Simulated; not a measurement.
**CrTe (P6_3/mmc): equation of state**

The task here is to estimate one member of a computed series from the others.

Computed with an electronic-structure code (DFT PBE+U (U_eff = 3.7 eV on Cr 3d), scalar-relativistic, plane waves, PAW, unless a step's input says otherwise).

These runs use a low cutoff (300 eV) and a coarse mesh on purpose, to show what cheap settings give: their numbers aren't properties of the material.

## The starting structure

It takes space group P6_3/mmc (No. 194, hexagonal). The conventional cell has a = 4.228 Å, b = 4.228 Å, c = 6.504 Å, α = 90.00°, β = 90.00°, γ = 120.00°. Around Cr (site symmetry -3m) lie 6 Te at 2.93 Å and 2 Cr at 3.25 Å. Te (site symmetry -6m2) is surrounded by 6 Cr at 2.93 Å.

Structure file:

```cif
data_structure
_symmetry_space_group_name_H-M 'P 1'
_symmetry_Int_Tables_number 1
_cell_length_a 4.2280
_cell_length_b 4.2280
_cell_length_c 6.5044
_cell_angle_alpha 90.000
_cell_angle_beta 90.000
_cell_angle_gamma 120.000
_cell_volume 100.70
loop_
_atom_site_label
_atom_site_type_symbol
_atom_site_fract_x
_atom_site_fract_y
_atom_site_fract_z
_atom_site_occupancy
Cr1 Cr 0.00000 0.00000 0.00000 1
Cr2 Cr 0.00000 0.00000 0.50000 1
Te1 Te 0.33333 0.66667 0.25000 1
Te2 Te 0.66667 0.33333 0.75000 1
```

An earlier run at PBE+U (U_eff = 3.7 eV on Cr 3d) left this cell at 25.174 Å³/atom and -0.01 GPa (6×6×4 mesh).

Volume factors to run: 0.980, 1.020, 0.960, 1.040.

Set-up of the first run:

File input.yaml:

```yaml
crystal:
  lattice:
    - [4.1996396905, 0.0, 0.0]
    - [-2.0998198453, 3.6369946587, 0.0]
    - [0.0, 0.0, 6.4607368765]
  atoms:
    - { symbol: Cr, position: [0.0, 0.0, 0.0], spin: 4.47 }
    - { symbol: Cr, position: [0.0, 0.0, 0.5], spin: 4.47 }
    - { symbol: Te, position: [0.3333333333, 0.6666666667, 0.25] }
    - { symbol: Te, position: [0.6666666667, 0.3333333333, 0.75] }
basis:
  ecutwfc: 300
  ecutrho_ratio: 4
kpoints:
  mp_grid: { grid: [6, 6, 4] }
hamiltonian:
  xc: pbe
  hubbard:
    sites:
      - { species: Cr, l: d, u_eff: 3.7, starting_ns: start.occupation_matrices }
    ns_hold: { iters: 6 }
scf:
  occupations: { method: gaussian, width: 0.05 }
  lower_state_search: "off"
output:
  forces: true
  stress: true
  eigenvalues: true
  populations: true
magnetization:
  spin_polarized: true
relax:
  f_tol: 0.01
  max_steps: 40
  cell: { stress_tol: 0.1, fix: [volume] }
```

start.occupation_matrices holds the open shells' occupation matrices from the neighbouring geometry.

The run is started by

```
$ dft run input.yaml --threads 1 --pin off --max-ram 2560MiB --backend cpu --events-out ev --progress --plain --runs-dir out
```

Among the steps run: Volume × 0.980; Scaling the volume by 1.020; Scaling the volume by 0.960; Volume × 1.040.

One table of the session follows, with a row left open; its other results are not shown here.

It belongs to the step «Energy and pressure against volume». 

```
volume (Å³/atom)  energy (meV/atom)  pressure (GPa)  moment of atom 1 (μB)
          24.167               6.10            2.46                   4.02
          24.670                  ?               ?                      ?
          25.174               0.00           -0.01                   4.06
          25.677               1.53           -1.02                   4.08
          26.181               6.89           -1.92                   4.10
```

**Question.** Estimate the row for volume (Å³/atom) = 24.670.

Worked estimate for «energy (meV/atom)». A straight line through the neighbours (24.167, 6.10) and (25.174, 0.00) gives 6.10 + (0.00 − 6.10) × (24.670 − 24.167) / (25.174 − 24.167) = 3.05; a parabola fitted to 3 rows on both sides gives 1.53.

The run gave: energy (meV/atom): 0.46; pressure (GPa): 1.15; moment of atom 1 (μB): 4.04. In «energy (meV/atom)» the line misses by +2.59 and the parabola by +1.07.

Limits of these values: Warnings in the runs' records: filled band counts differ across k points, cutoff below recommended, stability check not made.

Cost: 5 of the runs behind this (inputs of 4 atoms) took 17 to 58 s of wall time each (median 19 s), on one thread of Intel Xeon Platinum 8375C (Ice Lake). The hosts were shared, so the times are rough. The program was a development build.
